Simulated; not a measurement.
**HfS: squeezing one contact**

Aim: change the length of one contact in HfS (Hf1–S2) by moving its two atoms, all else held, and follow energy and force. Methods of the runs shown: PAW. Its runs: shortest bond scaled by 1 (PAW); shortest bond scaled by 0.94 (PAW); shortest bond scaled by 0.88 (PAW); shortest bond scaled by 0.76 (PAW); shortest bond scaled by 0.58 (PAW and PAW (partial_waves polarizable)).

Program: an electronic-structure code. Level of theory: DFT, PBE, PAW with the program's default frozen-core files, scalar-relativistic. These are calculated values, not measurements.

2 further runs of the same task are left out: 2 that didn't finish.

### 1 The system as given

It takes space group P-6m2 (No. 187, hexagonal). Conventional cell: a = 3.385 Å, b = 3.385 Å, c = 3.429 Å, α = 90.00°, β = 90.00°, γ = 120.00°. Hf (site symmetry -6m2) has 6 S at 2.60 Å as nearest neighbours. Around S (site symmetry -6m2) lie 6 Hf at 2.60 Å.

Structure file:

```
Hf S
1.0
     3.38520    0.00000    0.00000
    -1.69260    2.93167    0.00000
     0.00000    0.00000    3.42924
Hf S
1 1
Direct
  0.00000 0.00000 0.00000
  0.66667 0.33333 0.50000
```

Atoms are numbered in the order of the input: Hf1, S2.

### 2 Shortest bond scaled by 1, PAW

input.yaml

```yaml
crystal:
  lattice:
    - [3.3851959966, 0.0, 0.0]
    - [-1.6925979983, 2.9316657298, 0.0]
    - [0.0, 0.0, 3.42923596]
  atoms:
    - { symbol: Hf, position: [0.0, 0.0, 0.0] }
    - { symbol: S, position: [0.6666666667, 0.3333333333, 0.5] }
kpoints:
  mp_grid: { grid: [10, 10, 9] }
scf:
  occupations: { method: fermi_dirac, width: 0.05 }
hamiltonian:
  xc: pbe
  pseudopotentials: { kind: paw }
output:
  forces: true
  stress: true
  eigenvalues: true
  efg: { contact_densities: true }
  populations: true
```

On the command line:

```console
$ dft run input.yaml --threads 1 --pin off --max-ram 2048MiB --backend cpu --events-out ev --progress --plain --runs-dir out
```

### 3 Shortest bond scaled by 0.94, PAW

Changes to input.yaml since step 2:

```diff
@@ -6,4 +6,4 @@
   atoms:
-    - { symbol: Hf, position: [0.0, 0.0, 0.0] }
-    - { symbol: S, position: [0.6666666667, 0.3333333333, 0.5] }
+    - { symbol: Hf, position: [-0.01, -0.02, -0.015] }
+    - { symbol: S, position: [0.6766666667, 0.3533333333, 0.515] }
 kpoints:
@@ -21 +21,5 @@
   populations: true
+  write_density: true
+  write_potential: true
+  elf: true
+  volumetric_format: npy
```

### 4 Shortest bond scaled by 0.88, PAW

Changes to input.yaml since step 3:

```diff
@@ -6,4 +6,4 @@
   atoms:
-    - { symbol: Hf, position: [-0.01, -0.02, -0.015] }
-    - { symbol: S, position: [0.6766666667, 0.3533333333, 0.515] }
+    - { symbol: Hf, position: [-0.02, -0.04, -0.03] }
+    - { symbol: S, position: [0.6866666667, 0.3733333333, 0.53] }
 kpoints:
@@ -21,5 +21 @@
   populations: true
-  write_density: true
-  write_potential: true
-  elf: true
-  volumetric_format: npy
```

### 5 Shortest bond scaled by 0.76, PAW

Changes to input.yaml since step 4:

```diff
@@ -6,4 +6,4 @@
   atoms:
-    - { symbol: Hf, position: [-0.02, -0.04, -0.03] }
-    - { symbol: S, position: [0.6866666667, 0.3733333333, 0.53] }
+    - { symbol: Hf, position: [-0.04, -0.08, -0.06] }
+    - { symbol: S, position: [0.7066666667, 0.4133333333, 0.56] }
 kpoints:
```

### 6 Shortest bond scaled by 0.58, PAW

Changes to input.yaml since step 5:

```diff
@@ -6,4 +6,4 @@
   atoms:
-    - { symbol: Hf, position: [-0.04, -0.08, -0.06] }
-    - { symbol: S, position: [0.7066666667, 0.4133333333, 0.56] }
+    - { symbol: Hf, position: [-0.07, -0.14, -0.105] }
+    - { symbol: S, position: [0.7366666667, 0.4733333333, 0.605] }
 kpoints:
```

### 7 Shortest bond scaled by 0.58, PAW (partial_waves polarizable)

Changes to input.yaml since step 6:

```diff
@@ -14,3 +14,3 @@
   xc: pbe
-  pseudopotentials: { kind: paw }
+  pseudopotentials: { kind: paw, partial_waves: polarizable }
 output:
@@ -19,3 +19,5 @@
   eigenvalues: true
-  efg: { contact_densities: true }
-  populations: true
+  write_density: true
+  write_potential: true
+  elf: true
+  volumetric_format: npy
```

(Steps that only read results are left out.)

Q: Predict the outcome of this session.

The runs gave:

```
                                                                          quantity       value
                            force along the bond, positive apart, at 1.508 Å (PAW)  71.43 eV/Å
force along the bond, positive apart, at 1.508 Å (PAW (partial_waves polarizable))  71.01 eV/Å
```

**Reading.** At 1.51 Å the force along the bond is 71.43 eV/Å by PAW, and the energy stands 19.40 eV over the given length. With two atoms in the cell whole sublattices move, so the other contacts between the two sublattices change too; at scales over 1 some of them become the shortest. Spin-orbit coupling is left out, though the cell holds Hf; in elements this heavy it can shift bands and gaps by tenths of an eV.

Timing: 6 timed runs behind this (inputs of 2 atoms) needed 5.7 to 17 s of wall time each (median 14 s), on one thread of Intel Xeon Platinum 8488C (Sapphire Rapids). The hosts were shared, so the times are rough. The program was a development build.
